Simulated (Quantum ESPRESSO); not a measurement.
The system is Si.

```
CELL_PARAMETERS angstrom
0.00000 2.60831 2.60831
2.60831 0.00000 2.60831
2.60831 2.60831 0.00000
ATOMIC_POSITIONS crystal
Si 0.50000 0.50000 0.50000
Si 0.75000 0.75000 0.75000
```

The cell isn't the ideal one: volume scaled by 0.88.

Base run:

```yaml
Program: Quantum ESPRESSO 7.5
Functional: PBEsol
Potentials_or_basis: PseudoDojo 0.4.1 SR PBEsol standard
Cutoff: 490 eV
Density_cutoff: 1959 eV
k_mesh: 6 × 6 × 6
Occupations: fixed
Spin: no spin polarisation
```

Its results: band gap on the k mesh, mean-field level 0.33 eV, indirect (least direct gap 2.55 eV).

The run is repeated on the same cell with these changes: functional from PBEsol to PBE; potentials or basis from PseudoDojo 0.4.1 SR PBEsol standard to PseudoDojo 0.4.1 SR PBE standard. What comes out?

Band gap on the k mesh, mean-field level 0.44 eV, indirect (least direct gap 2.59 eV).

A k mesh can miss the band edges.

Of two timed runs behind this (inputs of 2 atoms), the shorter needed 11 s of wall time and the longer 22 s, on one thread of Intel Xeon 6975P-C (Granite Rapids) or Intel Xeon Platinum 8488C (Sapphire Rapids). The hosts were shared with other jobs.
